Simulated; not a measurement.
**Re2C: properties at the relaxed cell**

An exercise on one series of results from a longer session: the logs are not shown, and one member is left open.

Method: DFT PBE, scalar-relativistic, plane waves, PAW.

1 further run of the same task is left out (set aside as unsound or not needed).

## The system as given

The structure is hexagonal, space group P6_3/mmc (No. 194). Conventional cell: a = 2.859 Å, b = 2.859 Å, c = 9.893 Å, α = 90.00°, β = 90.00°, γ = 120.00°. Re (site symmetry 3m) has 3 C at 2.16 Å as nearest neighbours. Around C (site symmetry -6m2) lie 6 Re at 2.16 Å.

As a file:

```cif
data_structure
_symmetry_space_group_name_H-M 'P 1'
_symmetry_Int_Tables_number 1
_cell_length_a 2.8587
_cell_length_b 2.8587
_cell_length_c 9.8935
_cell_angle_alpha 90.000
_cell_angle_beta 90.000
_cell_angle_gamma 120.000
_cell_volume 70.02
loop_
_atom_site_label
_atom_site_type_symbol
_atom_site_fract_x
_atom_site_fract_y
_atom_site_fract_z
_atom_site_occupancy
Re1 Re 0.33333 0.66667 0.60846 1
Re2 Re 0.66667 0.33333 0.10846 1
Re3 Re 0.66667 0.33333 0.39154 1
Re4 Re 0.33333 0.66667 0.89154 1
C1 C 0.33333 0.66667 0.25000 1
C2 C 0.66667 0.33333 0.75000 1
```

It goes back to an entry of the Materials Project.

It is the result of an earlier relaxation at this level (volume 11.67 Å³/atom; gap on the mesh: none (metal)).

The first run:

Input file input.yaml:

```yaml
crystal:
  lattice:
    - [2.829854607, 0.0, 0.0]
    - [-1.4149273035, 2.4507259787, 0.0]
    - [0.0, 0.0, 9.7935098877]
  atoms:
    - { symbol: Re, position: [0.3333333333, 0.6666666667, 0.608461692] }
    - { symbol: Re, position: [0.6666666667, 0.3333333333, 0.108461692] }
    - { symbol: Re, position: [0.6666666667, 0.3333333333, 0.391538308] }
    - { symbol: Re, position: [0.3333333333, 0.6666666667, 0.891538308] }
    - { symbol: C, position: [0.3333333333, 0.6666666667, 0.25] }
    - { symbol: C, position: [0.6666666667, 0.3333333333, 0.75] }
basis:
  ecutwfc: 420
kpoints:
  mp_grid: { grid: [15, 15, 4] }
hamiltonian:
  xc: pbe
scf:
  occupations: { method: gaussian, width: 0.1 }
output:
  forces: true
  stress: true
  eigenvalues: true
relax:
  adjacent_minimum: "off"
  f_tol: 0.01
  max_steps: 30
  cell: { stress_tol: 0.1, fix: [volume] }
```

The run is started by

```sh
dft run input.yaml --threads 2 --pin off --max-ram 5120MiB --backend cpu --events-out ev --progress --plain --runs-dir out
```

Among the steps run: Volume × 0.97; Point at V/V0 = 1.03; Point at V/V0 = 0.94; Point at V/V0 = 1.06; Volume × 0.91; The cell scaled to 1.10 of its volume; Point at V/V0 = 0.88.

One of the session's tables, all rows but one given; the rest of the session is left out.

It belongs to the step «Energy against volume». 

| volume (Å³/atom) | energy above the lowest point (meV/atom) | pressure (GPa) |
| --- | --- | --- |
| 10.270 | 263.7 | 67.75 |
| 10.620 | 139.6 | 46.42 |
| 10.970 | 58.5 | 28.34 |
| 11.320 | ? | ? |
| 11.670 | 0.0 | 0.01 |
| 12.020 | 12.4 | -11.00 |
| 12.370 | 46.9 | -20.32 |
| 12.837 | 121.6 | -30.53 |

Q: Estimate the row for volume (Å³/atom) = 11.320 from the others.

Worked estimate for «energy above the lowest point (meV/atom)». A straight line through the neighbours (10.970, 58.5) and (11.670, 0.0) gives 58.5 + (0.0 − 58.5) × (11.320 − 10.970) / (11.670 − 10.970) = 29.2; a parabola fitted to 4 rows on both sides gives 13.7.

As computed: energy above the lowest point (meV/atom): 13.8; pressure (GPa): 13.01. In «energy above the lowest point (meV/atom)» the line misses by +15.4 and the parabola by -0.1.

Wall times with 6 atoms in the input, where recorded: PBE fixed-volume relaxation (7 runs), 20 to 27 s each; PBE cell relaxation, 27 s. They ran on 2 threads of Arm Neoverse V2. This isn't a like-for-like benchmark. The hosts were shared, so the times are rough. The program was a development build.
